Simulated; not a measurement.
A plane-wave DFT run (scalar-relativistic PAW potentials unless the input names others): input and command.

```yaml
crystal:
  lattice:
    - [0.0, 3.8673892446, 3.8673892446]
    - [3.8673892446, 0.0, 3.8673892446]
    - [3.8673892446, 3.8673892446, 0.0]
  atoms:
    - { symbol: Cs, position: [0.0, 0.0, 0.0], spin: 0.2 }
    - { symbol: Br, position: [0.5, 0.5, 0.5], spin: 0.2 }
basis:
  ecutwfc: 420
kpoints:
  mp_grid: { grid: [6, 6, 6] }
hamiltonian:
  xc: pbesol
scf:
  occupations: { method: fermi_dirac, width: 0.001 }
  initial_density: { chi_scale: 0.0 }
output:
  forces: true
  eigenvalues: true
  stress: true
magnetization:
  spin_polarized: true
```

```bash
dft run input.yaml --threads 1 --pin off --max-ram 1331MiB --backend cpu --events-out ev --progress --plain --runs-dir out
```

Abridged log:
```
Pseudopotentials: kind: paw
Pseudopotential: Cs, paw, valence charge 9, recommended cutoff 420 eV (normal)
Pseudopotential: Br, paw, valence charge 7, recommended cutoff 420 eV (normal)
Functional definition: PBEsol
Crystal: 2 atoms, lattice volume = 115.687 Å³
Basis set: ecut = 420 eV, 2229 PW (Γ), exchange–correlation on 80×80×80 points (8 copies of the dense FFT grid, shifted against one another)
Bands: 13, of which v1, the nominal top of the filled ones, is band 8 counted from 1 (7 counted from 0)
Symmetry: 48 space group operations
Space group: Fm-3m (ITA 225), of the structure as read, at distance tolerance 4.9e-5 Å
Magnetic group: BNS 225.116 (UNI 1618), of the structure as read, at distance tolerance 4.9e-5 Å
k-points: 16 of 216
Initial density: superposition of atomic densities (chi_scale 0, normalization cell)
Starting moments: Σ|m| = 0.4 μB on 2 of 2 sites
Initial wavefunctions: pseudopotential atomic-orbital guess
Functional: x = pbesol(κ = 0.804, μ = 0.12345679), c = pbesol(β = 0.046)
SCF iter   1: F=—  HF=-8325.991304 eV  |F-HF|=—  |Δ(HF+E_count)|=         —  Δρ=1.05e-2 (↑6.79e-3 ↓1.05e-2) dr2=1.05e0  dr2_m=1.30e-2  M=0.000 μB ∫|m|=0.020 μB  β_m=0.30  ethr=3.10e-3  ⟨swp⟩=7.1  Hψ=2746  notcnv=0
SCF iter   2: F=—  HF=-8325.701439 eV  |F-HF|=—  |Δ(HF+E_count)|=   2.90e-1  Δρ=4.74e-3 (↑3.45e-3 ↓4.74e-3) dr2=1.63e-1  dr2_m=6.44e-3  M=0.000 μB ∫|m|=0.018 μB  β_m=0.30  ethr=3.10e-3  ⟨swp⟩=3.2  Hψ=963  notcnv=0  defer=32
SCF iter   3: F=—  HF=-8325.686139 eV  |F-HF|=—  |Δ(HF+E_count)|=   1.53e-2  Δρ=2.97e-3 (↑2.97e-3 ↓2.61e-3) dr2=2.73e-2  dr2_m=3.24e-3  M=0.000 μB ∫|m|=0.014 μB  β_m=0.30  ethr=1.02e-3  ⟨swp⟩=3.5  Hψ=913  notcnv=0  defer=32
SCF iter   4: F=—  HF=-8325.702711 eV  |F-HF|=—  |Δ(HF+E_count)|=   1.66e-2  Δρ=1.30e-3 (↑1.23e-3 ↓1.30e-3) dr2=2.93e-4  dr2_m=1.63e-3  M=0.000 μB ∫|m|=0.011 μB  β_m=0.30  ethr=1.71e-4  ⟨swp⟩=3.4  Hψ=823  notcnv=0  defer=32
SCF iter   5: F=—  HF=-8325.703979 eV  |F-HF|=—  |Δ(HF+E_count)|=   1.27e-3  Δρ=9.28e-4 (↑8.72e-4 ↓9.28e-4) dr2=1.06e-4  dr2_m=8.30e-4  M=0.000 μB ∫|m|=0.008 μB  β_m=0.30  ethr=1.83e-6  ⟨swp⟩=3.7  Hψ=846  notcnv=0  defer=32
SCF iter   6: F=—  HF=-8325.704554 eV  |F-HF|=—  |Δ(HF+E_count)|=   5.75e-4  Δρ=6.44e-4 (↑6.44e-4 ↓6.21e-4) dr2=5.29e-6  dr2_m=4.23e-4  M=0.000 μB ∫|m|=0.006 μB  β_m=0.30  ethr=6.64e-7  ⟨swp⟩=3.1  Hψ=835  notcnv=0  defer=32
Mixer restart at iter 6: flushing history
spin-set hold released at iteration 6 (site moments contracting): the magnetisation degrees of freedom join the quasi-Newton model from the next iteration; the mixer history was flushed
SCF iter   7: F=—  HF=-8325.704752 eV  |F-HF|=—  |Δ(HF+E_count)|=   1.98e-4  Δρ=4.59e-4 (↑4.59e-4 ↓4.46e-4) dr2=2.09e-6  dr2_m=2.17e-4  M=0.000 μB ∫|m|=0.005 μB  β_m=0.65  ethr=3.31e-8  ⟨swp⟩=2.5  Hψ=827  notcnv=0  defer=32
SCF iter   8: F=—  HF=-8325.704959 eV  |F-HF|=—  |Δ(HF+E_count)|=   2.07e-4  Δρ=1.44e-5 (↑1.35e-5 ↓1.44e-5) dr2=2.10e-8  dr2_m=2.05e-7  M=0.000 μB ∫|m|=0.000 μB  β_m=0.73  ethr=1.30e-8  ⟨swp⟩=3.2  Hψ=969  notcnv=0  defer=32
SCF iter   9: F=—  HF=-8325.704959 eV  |F-HF|=—  |Δ(HF+E_count)|=   7.51e-8  Δρ=6.17e-6 (↑6.17e-6 ↓4.35e-6) dr2=7.23e-9  dr2_m=2.91e-8  M=0.000 μB ∫|m|=0.000 μB  β_m=0.86  ethr=1.31e-10  ⟨swp⟩=10.9  Hψ=2258  notcnv=0
SCF iter  10: F=—  HF=-8325.704959 eV  |F-HF|=—  |Δ(HF+E_count)|=   9.09e-8  Δρ=2.17e-6 (↑9.31e-7 ↓2.17e-6) dr2=2.18e-8  dr2_m=4.55e-10  M=0.000 μB ∫|m|=0.000 μB  β_m=0.67  ethr=4.52e-11  ⟨swp⟩=4.0  Hψ=1200  notcnv=0
SCF iter  11: F=—  HF=-8325.704959 eV  |F-HF|=—  |Δ(HF+E_count)|=   6.86e-9  Δρ=1.53e-7 (↑1.43e-7 ↓1.53e-7) dr2=8.49e-12  dr2_m=2.21e-11  M=0.000 μB ∫|m|=0.000 μB  β_m=0.79  ethr=4.52e-11  ⟨swp⟩=3.7  Hψ=1209  notcnv=0
SCF iter  12: F=-8325.704959 eV  HF=-8325.704959 eV  |F-HF|=0.00e0  |Δ(HF+E_count)|=  6.55e-11  Δρ=1.68e-8 (↑1.68e-8 ↓1.63e-8) dr2=5.10e-13  dr2_m=2.10e-13  M=0.000 μB ∫|m|=0.000 μB  ethr=1.00e-12  ⟨swp⟩=2.0  Hψ=685  notcnv=0
SCF 1 converged in 12 iterations: F = -8325.704959 eV  dr2 = 5.10e-13
WARN: the starting moments were not kept: the SCF closed with an absolute magnetisation of 1.0e-6 μB, where they sum to 0.4 μB in size (2 sites). That is at most 0.1 of that sum. Measured as dr2_m measures the in/out step, that magnetisation stands 8.2e-14 eV from none, at or under the dr2_threshold of 1.0e-7 eV: it is no larger than a step whose dr2_m would equal this threshold. The system may hold no moment; this SCF shows only that its start led to no more than that. To try another start: raise the starting moments (crystal.atoms[].spin, magnetization.per_species, magnetization.initial_magn ...
SCF converged after 12 iterations
Magnetization: 0.0000 μB (8.0000 up, 8.0000 down)
Absolute magnetization: 0.0000 μB (∫|ρ↑−ρ↓|, with the PAW one-centre terms)
Spin contamination: 0.0000 ħ² per cell (⟨S²⟩ above its minimum at these occupations)
Per-site moments (μB) at R_I (Å): [(-1.35644617e-7, 1.59529806), (-1.03797915e-7, 1.59529806)]
Free energy (F): -8325.704959 eV
Harris-Foulkes:  -8325.704959 eV  (|F-HF|=0.00e0)
Internal energy: -8325.704959 eV  (E = F + TS)
E sigma→0 (E₀):  -8325.704959 eV
Fermi energy:    2.053827 eV
--- Forces (eV/Å), atoms counted from 1 ---
  atom   1  Cs     0.00000000     0.00000000     0.00000000
  atom   2  Br     0.00000000     0.00000000     0.00000000
--- Stress (GPa, compression-positive) ---
       -1.529027       0.000000       0.000000
        0.000000      -1.529027       0.000000
        0.000000       0.000000      -1.529027
  P = ⅓ Tr σ = -1.5290 GPa (-15.290 kbar)
```

Apart from outputs and empty bands, the input differs from a reference run on usual settings in scf.occupations.method: "gaussian" → "fermi_dirac"; scf.occupations.width: 0.02 → 0.001; magnetization: not typed → {"spin_polarized": true} (small starting moments); scf.initial_density.chi_scale: not typed → 0.0. The reference, at the same geometry (not necessarily relaxed), gave pressure -1.53 GPa, largest force 0.000 eV/Å, gap on the mesh 3.89 eV. This run converged in 12 SCF iterations (reference: 6) with an energy at zero smearing within 0.01 meV/atom of the reference's, pressure -1.53 GPa, largest force 0.000 eV/Å, gap on the mesh 3.89 eV.

Timing: of two timed runs behind this (inputs of 2 atoms), the shorter needed 3.6 s of wall time and the longer 9.6 s, on one thread (processor not recorded). Among them: PBEsol single point, 3.6 s. The program was a development build.
